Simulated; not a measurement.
# Deforming CuI

```xyz
4
Lattice="3.7332 -3.7111 0.0000 3.7332 3.7111 0.0000 0.0000 0.0000 4.3070" Properties=species:S:1:pos:R:3 pbc="T T T"
Cu    3.7332    0.5905    3.2302
Cu    3.7332   -0.5905    1.0767
I     3.7332   -2.0043    3.2302
I     3.7332    2.0043    1.0767
```

Atom numbers follow the list: Cu1, Cu2, I3, I4.

The cell is the one relaxed in the Materials Project (mp-1007922), not relaxed further here; entries there can be hypothetical.

No spin–orbit coupling, which matters for the heavy atoms here.

The calculation used DFT, LDA, all-electron LAPW, scalar-relativistic.

Numerical set-up: a Γ-centred 5×5×6 k mesh, Fermi–Dirac smearing of 0.02 eV, basis error target 0.5 meV/atom, no spin polarisation.

The unchanged cell is at -3.04 GPa.

x, y and z are the Cartesian axes of the cell as listed; fractional coordinates follow a strain, and an engineering shear is twice the off-diagonal strain component.

Task: With this change (equal xy, yz and zx engineering shear strains of -3 %), what becomes of the energy and stress and forces and gap?

Result: Energy change +3 meV/atom; stress change (xx, yy, zz, yz, xz, xy) 0.02, 0.03, 0.13, 0.86, 0.20, -0.01 GPa, compression positive; change of the force on I3 (-0.012, -0.005, -0.147) eV/Å; gap on the k mesh 0.86 → 0.86 eV.

With equal xy, yz and zx engineering shear strains of -1 %: energy change under 1 meV/atom; stress change (xx, yy, zz, yz, xz, xy) 0.00, 0.00, 0.01, 0.29, 0.07, 0.00 GPa, compression positive; change of the force on I3 (-0.004, -0.001, -0.049) eV/Å; gap on the k mesh 0.86 → 0.86 eV.

With equal xy, yz and zx engineering shear strains of +2 %: energy change +1 meV/atom; stress change (xx, yy, zz, yz, xz, xy) 0.01, 0.02, 0.06, -0.58, -0.15, -0.01 GPa, compression positive; change of the force on I3 (0.009, -0.002, 0.099) eV/Å; gap on the k mesh 0.86 → 0.86 eV.

Task: With this change (equal xy, yz and zx engineering shear strains of -2 %), what becomes of the energy and stress and forces and gap?

Result: Energy change +1 meV/atom; stress change (xx, yy, zz, yz, xz, xy) 0.01, 0.02, 0.06, 0.58, 0.14, 0.00 GPa, compression positive; change of the force on I3 (-0.008, -0.002, -0.098) eV/Å; gap on the k mesh 0.86 → 0.86 eV.

Task: With this change (equal xy, yz and zx engineering shear strains of +1 %), what becomes of the energy and stress and forces and gap?

Result: Energy change under 1 meV/atom; stress change (xx, yy, zz, yz, xz, xy) 0.00, 0.00, 0.01, -0.29, -0.07, 0.00 GPa, compression positive; change of the force on I3 (0.005, -0.001, 0.049) eV/Å; gap on the k mesh 0.86 → 0.86 eV.

With equal xy, yz and zx engineering shear strains of +3 %: energy change +3 meV/atom; stress change (xx, yy, zz, yz, xz, xy) 0.02, 0.04, 0.14, -0.88, -0.23, -0.02 GPa, compression positive; change of the force on I3 (0.014, -0.005, 0.150) eV/Å; gap on the k mesh 0.86 → 0.86 eV.

Run times: 7 timed runs behind this (inputs of 4 atoms) took 93 s to 3.6 min of wall time each (median 3.3 min), on one thread of Arm Neoverse V2 or Intel Xeon 6975P-C (Granite Rapids). Launch command: `dft run input.yaml --threads 1 --pin off --max-ram 6144MiB --backend cpu --events-out ev --progress --plain --runs-dir out`. The hosts were shared with other jobs. The program was a development build.
